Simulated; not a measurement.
# Cu3Pt: the cost of one run

Computed with an electronic-structure code (DFT PBEsol, scalar-relativistic, plane waves, PAW, unless a step's input says otherwise).

2 further runs of the same task are left out: 2 set aside as unsound or not needed.

### 1 The structure to begin with

The structure is cubic, space group Pm-3m (No. 221). The conventional cell has a = 3.666 Å, b = 3.666 Å, c = 3.666 Å, α = 90.00°, β = 90.00°, γ = 90.00°. Around Cu (site symmetry 4/mmm) lie 8 Cu at 2.59 Å and 4 Pt at 2.59 Å. Pt (site symmetry m-3m) has 12 Cu at 2.59 Å in its first shell of neighbours.

Structure file:

```
CELL_PARAMETERS angstrom
3.66650 0.00000 0.00000
0.00000 3.66650 0.00000
0.00000 0.00000 3.66650
ATOMIC_POSITIONS crystal
Cu 0.00000 0.50000 0.50000
Cu 0.50000 0.00000 0.50000
Cu 0.50000 0.50000 0.00000
Pt 0.00000 0.00000 0.00000
```

It is the result of an earlier relaxation at this level (volume 12.32 Å³/atom; gap on the mesh: none (metal)).

The unstrained cell comes from an earlier run at this level (4 atoms, E(σ→0) -32150.6590 eV, gap none (metal)).

### 2 Strain -2.0 %

File input.yaml:

```yaml
crystal:
  lattice:
    - [3.5931670208, 0.0, 0.0]
    - [0.0, 3.5931670208, 0.0]
    - [0.0, 0.0, 3.5931670208]
  atoms:
    - { symbol: Cu, position: [0.0, 0.5, 0.5] }
    - { symbol: Cu, position: [0.5, 0.0, 0.5] }
    - { symbol: Cu, position: [0.5, 0.5, 0.0] }
    - { symbol: Pt, position: [0.0, 0.0, 0.0] }
basis:
  ecutwfc: 420
kpoints:
  mp_grid: { grid: [14, 14, 14] }
hamiltonian:
  xc: pbesol
scf:
  occupations: { method: gaussian, width: 0.1 }
output:
  forces: true
  stress: true
  eigenvalues: true
```

Started as:

```sh
> dft run input.yaml --threads 1 --pin off --max-ram 2560MiB --backend cpu --events-out ev --progress --plain --runs-dir out
```

**Question.** How long does this run take on 1 thread of Arm Neoverse V1, shared host, and how much memory does it need?

About 15 s, with a peak of 0.45 GiB.
